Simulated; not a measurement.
# NaCoO2 (R-3m): single point with PBEsol

Aim: the single point of NaCoO2 with PBEsol.

All numbers are computed with an electronic-structure code; they aren't measurements. Logs are shortened: lines on timing, memory, paths and dates and some standing lists are left out, and cuts for length are marked.

## Step 1: The crystal as given

Symmetry: R-3m, No. 166, trigonal system. The conventional cell has a = 2.881 Å, b = 2.881 Å, c = 15.440 Å, α = 90.00°, β = 90.00°, γ = 120.00°. Co (site symmetry -3m) is surrounded by 6 O at 1.93 Å. Around Na (site symmetry -3m) lie 6 O at 2.30 Å. O (site symmetry 3m) is surrounded by 3 Co at 1.93 Å.

The cell is a database's computed one.

## Step 2: Single point, PBEsol, collinear spin, ferromagnetic start

Input file input.yaml:

```yaml
crystal:
  lattice:
    - [1.4406845822, 0.8317796313, 5.146655142]
    - [-1.4406845822, 0.8317796313, 5.146655142]
    - [0.0, -1.6635592627, 5.146655142]
  atoms:
    - { symbol: Co, position: [0.5, 0.5, 0.5], spin: 2.0 }
    - { symbol: Na, position: [0.0, 0.0, 0.0] }
    - { symbol: O, position: [0.76940706, 0.76940706, 0.76940706] }
    - { symbol: O, position: [0.23059294, 0.23059294, 0.23059294] }
hamiltonian:
  xc: pbesol
  pseudopotentials: { kind: paw }
magnetization:
  spin_polarized: true
kpoints:
  mp_grid: { grid: [11, 11, 11] }
scf:
  occupations: { method: gaussian, width: 0.02 }
output:
  forces: true
  stress: true
  eigenvalues: true
  write_density: true
  write_potential: true
  elf: true
  volumetric_format: npy
```

Potentials or basis: built-in PAW.

Run with:

```
$ dft run input.yaml --threads 2 --pin off --max-ram 5632MiB --backend cpu --events-out ev --progress --plain --runs-dir out
```

The log of the run:

```text
Warning: RAYON_NUM_THREADS=2 ignored (pool sized by the plan → 2); use --threads N
basis.fft_grid_basis auto: the FFT boxes are laid along the combinations [[1, -1, 0], [0, 1, 0], [0, -1, 1]] of the cell's own vectors, 2.881, 5.409 and 2.881 Å long. The dense box has 20×40×20 points. Along the cell's own vectors, as sized, it would have 40×40×40, 4.00 times as many. Of the 12 symmetry operations that the crystal satisfies within crystal.symmetry.tolerance (time reversal apart; of a slab, those that keep its plane) the dense box along the cell's own vectors carries 12, and the one as laid loses 8 of those. basis.fft_grid_basis: typed keeps the cell's own vectors: state it where this run's energies or levels are differenced outside the engine with another run's, or held beside a run that keeps those vectors. Those combinations have planes normal to reciprocal vector 3, as the cell's own vectors have. Each planar average written beside output.write_density, output.write_potential has a row for each plane of the box: 20. The volumetric files lie along those combinations, not along the cell's own vectors: a cube or XSF file states them, and fields.json those of NumPy files.
Engine: dft, aarch64-unknown-linux-gnu
Pseudopotentials: kind: paw
Pseudopotential: Co, paw, valence charge 17, recommended cutoff 420 eV (normal), Co.paw
Pseudopotential: Na, paw, valence charge 9, recommended cutoff 420 eV (normal), Na.paw
Pseudopotential: O, paw, valence charge 6, recommended cutoff 420 eV (normal), O.paw
Functional definition: PBEsol
  exchange = pbesol_x
  correlation = pbesol_c
Crystal: 4 atoms, lattice volume = 37.004 Å³
Basis set: ecut = 420 eV, 701 PW (Γ), FFT grids on a1−a2, a2, −a2+a3, exchange–correlation on 40×80×40 points (8 copies of the dense FFT grid, shifted against one another)
Bands: 24, of which v1, the nominal top of the filled ones, is band 19 counted from 1 (18 counted from 0)
Symmetry: 12 space group operations
Space group: R-3m (ITA 166), of the structure as read, at distance tolerance 3.3e-5 Å
Magnetic group: BNS 166.97 (UNI 1327), of the structure as read, at distance tolerance 3.3e-5 Å
k-points: 146 of 1331
Non-local potential: Co, projectors of the file, l = 0: 3, l = 1: 2, l = 2: 3, l = 3: 1
Non-local potential: Na, projectors of the file, l = 0: 3, l = 1: 2, l = 2: 1
Non-local potential: O, projectors of the file, l = 0: 2, l = 1: 2, l = 2: 1
PAW form: soft (Blöchl's): semilocal exchange-correlation on the pseudo side does not see the compensation charge
PAW frozen core: Co, regenerated for the run's functional, and the local potential with it (the file was generated under x = pbe(κ = 0.804, μ = 0.2195149727645171), c = pbe(β = 0.06672455060314922))
PAW frozen core: Na, regenerated for the run's functional, and the local potential with it (the file was generated under x = pbe(κ = 0.804, μ = 0.2195149727645171), c = pbe(β = 0.06672455060314922))
PAW frozen core: O, regenerated for the run's functional, and the local potential with it (the file was generated under x = pbe(κ = 0.804, μ = 0.2195149727645171), c = pbe(β = 0.06672455060314922))
PAW one-centre angular grid: Co, 590 points (default); XC on 64 Gauss nodes
PAW one-centre angular grid: Na, 110 points (default); XC on 64 Gauss nodes
PAW one-centre angular grid: O, 110 points (default); XC on 64 Gauss nodes
Initial density: superposition of atomic densities (chi_scale 0.1, normalization cell, long waves kept (reshape's long-wave potential 0.11 eV rms))
Starting moments: Σ|m| = 2 μB on 1 of 4 sites
Initial wavefunctions: pseudopotential atomic-orbital guess
Functional: x = pbesol(κ = 0.804, μ = 0.12345679012345678), c = pbesol(β = 0.046)
SCF iter   1: F=—  HF=-7690.516230 eV  |F-HF|=—  |Δ(HF+E_count)|=         —  Δρ=1.94e-1 (↑1.20e-1 ↓1.94e-1)  dr2=4.65e0  dr2_m=6.95e0  M=0.000 μB ∫|m|=0.185 μB  β_m=0.30  ethr=3.10e-3  ⟨swp⟩=5.0  Hψ=27247  notcnv=0
Mixer restart at iter 1: flushing history
preconditioner: auto → none  [insulator: Δε(μ)=0.403 eV  Ē_g=16.116 eV  σ=0.020 eV  W_gap=1.00  n_scr=16 (ndim 8)  ℏωp=32.3 eV  f_vac=0.000  D(μ)=0.00/eV (n_scr^D=0)  ε∞_Penn≈5.0]
SCF iter   2: F=—  HF=-7690.855192 eV  |F-HF|=—  |Δ(HF+E_count)|=   3.39e-1  Δρ=1.24e-1 (↑1.24e-1 ↓9.39e-2)  dr2=8.10e-1  dr2_m=3.57e0  M=0.000 μB ∫|m|=0.139 μB  β_m=0.45  ethr=3.10e-3  ⟨swp⟩=2.9  Hψ=16615  notcnv=0  defer=292
SCF iter   3: F=—  HF=-7690.696005 eV  |F-HF|=—  |Δ(HF+E_count)|=   1.59e-1  Δρ=1.04e-1 (↑2.79e-2 ↓1.04e-1)  dr2=3.83e0  dr2_m=8.36e-1  M=0.000 μB ∫|m|=0.097 μB  β_m=0.44  ethr=2.13e-3  ⟨swp⟩=2.9  Hψ=16539  notcnv=0  defer=292
SCF iter   4: F=—  HF=-7690.910008 eV  |F-HF|=—  |Δ(HF+E_count)|=   2.14e-1  Δρ=1.82e-2 (↑1.82e-2 ↓4.07e-3)  dr2=8.24e-2  dr2_m=2.29e-2  M=0.000 μB ∫|m|=0.032 μB  β_m=0.43  ethr=2.13e-3  ⟨swp⟩=3.0  Hψ=16755  notcnv=0  defer=292
SCF iter   5: F=—  HF=-7690.886170 eV  |F-HF|=—  |Δ(HF+E_count)|=   2.38e-2  Δρ=2.59e-3 (↑2.58e-3 ↓2.59e-3)  dr2=1.29e-3  dr2_m=1.52e-3  M=0.000 μB ∫|m|=0.017 μB  β_m=0.48  ethr=2.17e-4  ⟨swp⟩=2.2  Hψ=12051  notcnv=0  defer=292
SCF iter   6: F=—  HF=-7690.888373 eV  |F-HF|=—  |Δ(HF+E_count)|=   2.20e-3  Δρ=1.35e-3 (↑9.33e-4 ↓1.35e-3)  dr2=2.82e-4  dr2_m=2.33e-4  M=0.000 μB ∫|m|=0.009 μB  β_m=0.71  ethr=3.40e-6  ⟨swp⟩=2.0  Hψ=13020  notcnv=0  defer=292
SCF iter   7: F=—  HF=-7690.888855 eV  |F-HF|=—  |Δ(HF+E_count)|=   4.81e-4  Δρ=2.76e-4 (↑1.67e-4 ↓2.76e-4)  dr2=2.31e-5  dr2_m=9.20e-6  M=0.000 μB ∫|m|=0.002 μB  β_m=0.68  ethr=7.42e-7  ⟨swp⟩=2.1  Hψ=10312  notcnv=0  defer=292
SCF iter   8: F=—  HF=-7690.888862 eV  |F-HF|=—  |Δ(HF+E_count)|=   7.05e-6  Δρ=6.33e-5 (↑6.33e-5 ↓4.90e-5)  dr2=7.95e-7  dr2_m=8.74e-7  M=0.000 μB ∫|m|=0.001 μB  β_m=0.81  ethr=6.09e-8  ⟨swp⟩=2.0  Hψ=11766  notcnv=0  defer=292
SCF iter   9: F=—  HF=-7690.888863 eV  |F-HF|=—  |Δ(HF+E_count)|=   1.55e-6  Δρ=2.14e-5 (↑2.14e-5 ↓1.58e-5)  dr2=5.67e-8  dr2_m=9.12e-8  M=0.000 μB ∫|m|=0.000 μB  β_m=0.90  ethr=2.09e-9  ⟨swp⟩=2.0  Hψ=12237  notcnv=0  defer=292
SCF iter  10: F=—  HF=-7690.888863 eV  |F-HF|=—  |Δ(HF+E_count)|=   8.24e-8  Δρ=5.03e-6 (↑5.03e-6 ↓3.39e-6)  dr2=1.78e-8  dr2_m=1.30e-9  M=0.000 μB ∫|m|=0.000 μB  β_m=0.90  ethr=1.49e-10  ⟨swp⟩=2.0  Hψ=11037  notcnv=0  defer=292
SCF iter  11: F=—  HF=-7690.888863 eV  |F-HF|=—  |Δ(HF+E_count)|=   2.24e-9  Δρ=1.36e-6 (↑1.24e-6 ↓1.36e-6)  dr2=1.12e-9  dr2_m=2.02e-11  M=0.000 μB ∫|m|=0.000 μB  β_m=0.83  ethr=4.67e-11  ⟨swp⟩=2.0  Hψ=8777  notcnv=0  defer=292
SCF iter  12: F=-7690.888863 eV  HF=-7690.888863 eV  |F-HF|=9.40e-10  |Δ(HF+E_count)|=  2.78e-10  Δρ=9.89e-7 (↑9.89e-7 ↓9.76e-7)  dr2=9.56e-10  dr2_m=7.03e-12  M=0.000 μB ∫|m|=0.000 μB  ethr=2.94e-12  ⟨swp⟩=10.1  Hψ=41087  notcnv=0
SCF 1 converged in 12 iterations: F = -7690.888863 eV  dr2 = 9.56e-10
WARN: the starting moments were not kept: the SCF closed with an absolute magnetisation of 2.2e-6 μB, where they sum to 2 μB in size (1 site). That is at most 0.1 of that sum. Measured as dr2_m measures the in/out step, that magnetisation stands 1.7e-12 eV from none, at or under the dr2_threshold of 1.0e-7 eV: it is no larger than a step whose dr2_m would equal this threshold. The system may hold no moment; this SCF shows only that its start led to no more than that. To try another start: raise the starting moments (crystal.atoms[].spin, magnetization.per_species, magnetization.initial_magnetization, or on a non-collinear deck that types none of these the spinor_matrix: blocks that start its atoms; where the total moment is fixed, keep their sum and leave initial_magnetization as it is; typed ones take the place of any that the run laid by itself, positive ones on a crystal's lanthanoids without a Hubbard term where scf.initial_density.shell_occupations: [] is typed) or, if the notice of its spin-set hold's release reads "site moments contracting" or "site moments show no strong build", lengthen the hold (scf.mixing.spin_hold: { on: { confirm: 4 } }). Each may lead to a state that holds a moment. A second SCF, from the converged charge density, with the starting moments and any scf.initial_density.shell_occupations laid on it anew, would have followed, and was not run: the deck does not ask for one (magnetization.retry_lost_moments is false, the default). To let it run, set magnetization.retry_lost_moments: true and run the deck again, where that key's refused combinations let it; where memory then withholds it, that run's warning says so.
SCF converged after 12 iterations
Magnetization: 0.0000 μB (19.0000 up, 19.0000 down)
Absolute magnetization: 0.0000 μB (∫|ρ↑−ρ↓|, with the PAW one-centre terms)
Spin contamination: 0.0000 ħ² per cell (⟨S²⟩ above its minimum at these occupations)
Per-site moments (μB) at R_I (Å): [(3.7265354378643714e-7, 0.7979115799089852), (2.7936283808057928e-8, 0.9481941166988078), (-5.328167247256622e-7, 0.7979115799089852), (-5.328167247056807e-7, 0.7979115799089856)]
Free energy (F): -7690.888863 eV
Harris-Foulkes:  -7690.888863 eV  (|F-HF|=9.40e-10)
Internal energy: -7690.888863 eV  (E = F + TS)
E sigma→0 (E₀):  -7690.888863 eV
Fermi energy:    11.500693 eV
--- Per-component energies (eV) ---
  E_band       = -494.129863
  E_kinetic    = 922.508824
  E_local      = -5380.741389  (includes V_loc(G=0)·N_el)
  E_nonlocal   = 668.953758
  E_hartree    = 2163.509844
  E_xc         = -342.063955
  E_vxc        = -441.552045  (∫ρ·V_xc dr)
  E_paw        = -2037.250677  (= ΣΔE_a)
  E_vpaw       = -590.321478  (= ΣTr[D̂ρ^β])
  E_aug_tail   = 0.004757  (compensation charges beyond the density's cutoff)
  E_ewald      = -3686.123714
  E_core_change = 0.313689  (= ΣΔE_core)
  E_smearing   = -0.000000  (= −TS)
  E_closure    = 0.000000  (closes the sum)
  Σ components = -7690.888863   (vs F -7690.888863, Δ=0.00e0)
--- Forces (eV/Å), atoms counted from 1 ---
  atom   1  Co     0.00000000     0.00000000     0.00000000
  atom   2  Na     0.00000000     0.00000000     0.00000000
  atom   3  O      0.00000000    -0.00000000     0.42909479
  atom   4  O     -0.00000000     0.00000000    -0.42909479
  max |Σ_I F_I| component: 4.63e-18 eV/Å
--- Stress (GPa, compression-positive) ---
       -0.590247       0.000000       0.000000
        0.000000      -0.590247       0.000000
        0.000000       0.000000      -2.507392
  P = ⅓ Tr σ = -1.2293 GPa (-12.293 kbar)
--- Band table (eV; the first three rows and the last of 292) ---
  k-point 0 ↑: bands = ["-83.7322", "-47.1706", "-47.1706", "-47.0652", "-39.8763", "-12.0829", "-11.8477", "-11.8477", "-8.9667", "-6.9892", "4.1736", "5.6776", "5.6776", "8.5293", "8.7965", "8.7965", "9.8669", "9.8669", "10.8384", "13.0103", "13.0103", "14.8559", "18.9446", "21.0506"]
  k-point 1 ↑: bands = ["-83.7318", "-47.1754", "-47.1717", "-47.0645", "-39.8731", "-12.0699", "-11.8824", "-11.8535", "-8.8604", "-6.9983", "4.3094", "5.5427", "5.7260", "8.1759", "8.5109", "8.6206", "10.0273", "10.1107", "10.8742", "12.7797", "12.9568", "15.2333", "19.3100", "21.2062"]
  k-point 2 ↑: bands = ["-83.7306", "-47.1884", "-47.1748", "-47.0625", "-39.8646", "-12.0350", "-11.9711", "-11.8691", "-8.5704", "-7.0210", "4.6705", "5.2707", "5.8542", "7.0215", "8.0333", "8.7008", "10.1384", "10.4487", "10.9367", "12.3279", "12.8534", "16.1570", "20.0438", "21.6565"]
  k-point 145 ↓: bands = ["-83.7318", "-47.1754", "-47.1717", "-47.0645", "-39.8730", "-12.1164", "-11.8808", "-11.8535", "-8.5793", "-7.2876", "5.0412", "5.4160", "5.7485", "7.5535", "8.1656", "8.4630", "10.0047", "10.1039", "11.0187", "12.7579", "12.9985", "16.8250", "18.2948", "20.6903"]
```

It took 15 s on 2 threads of Arm Neoverse V1, shared host; peak memory 0.48 GiB.

What came out:

```yaml
Free_energy: -7690.8889 eV
Pressure: -1.2 GPa
Largest_force: 0.429 eV/Å
Band_gap_on_the_k_mesh: 0.86 eV, indirect (least direct gap 0.94 eV)
Net_moment: 0.00 μB per cell
Absolute_moment: 0.00 μB per cell
```

Forces in eV/Å, atoms in the order of the input:
```
Co   0.000  0.000  0.000
Na   0.000  0.000  0.000
O    0.000  0.000  0.429
O    0.000  0.000 -0.429
```

Stress tensor (GPa, compression positive):
```
-0.59  0.00  0.00
 0.00 -0.59  0.00
 0.00  0.00 -2.51
```

Levels at points of the mesh, in eV from the valence-band top:
Spin up:
| k point | band 16 | band 17 | band 18 | band 19 | band 20 | band 21 | band 22 | band 23 |
| --- | --- | --- | --- | --- | --- | --- | --- | --- |
| (0.00, 0.00, 0.00) | -2.28 | -1.20 | -1.20 | -0.23 | 1.94 | 1.94 | 3.78 | 7.87 |
Spin down:
```
           k point  band 16  band 17  band 18  band 19  band 20  band 21  band 22  band 23
(0.00, 0.00, 0.00)    -2.28    -1.20    -1.20    -0.23     1.94     1.94     3.78     7.87
```

Caveat: the starting moments collapsed, and a magnetic state may lie lower; odd divisions of the mesh miss points on the zone boundary, where band edges often lie, so the gap on the mesh can be too wide; the pressure holds a Pulay correction of +0.8 GPa for the finite cutoff; the PAW data sets come from PBE, with cores solved anew for the run's functional, which leaves a small shift of forces and pressure; the starting moments weren't kept. A hybrid or GW would open this gap; PBEsol tends to underestimate it.
